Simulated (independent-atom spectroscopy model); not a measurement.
**LaCoO₃: electron backscattering and penetration**

Material: LaCoO₃, density 7.324 g/cm³ (from a cell in the Crystallography Open Database). Simulated by single-scattering Monte Carlo in a thick homogeneous target (6000 tracks per energy, so values carry statistical noise): Dirac partial-wave elastic cross sections of free atoms and continuous slowing down by the Joy-Luo formula, without straggling or secondary electrons. Tracks are followed down to 3 % of the beam energy or 100 eV, whichever is larger.

Beam tilt 0° from the normal.

```tsv
beam (keV)	backscatter coefficient	mean exit energy / beam energy	depth holding 99 % of tracks (nm)	median deposition depth (nm)	radius holding 90 % of exits (nm)
10	0.32	0.69	410	130	230
15	0.32	0.70	790	250	440
25	0.33	0.71	1900	560	1000
```

Run: 1.8 s of CPU time on 1 thread of Intel(R) Xeon(R) Processor @ 2.60GHz (shared host), peak memory 0.87 GiB.
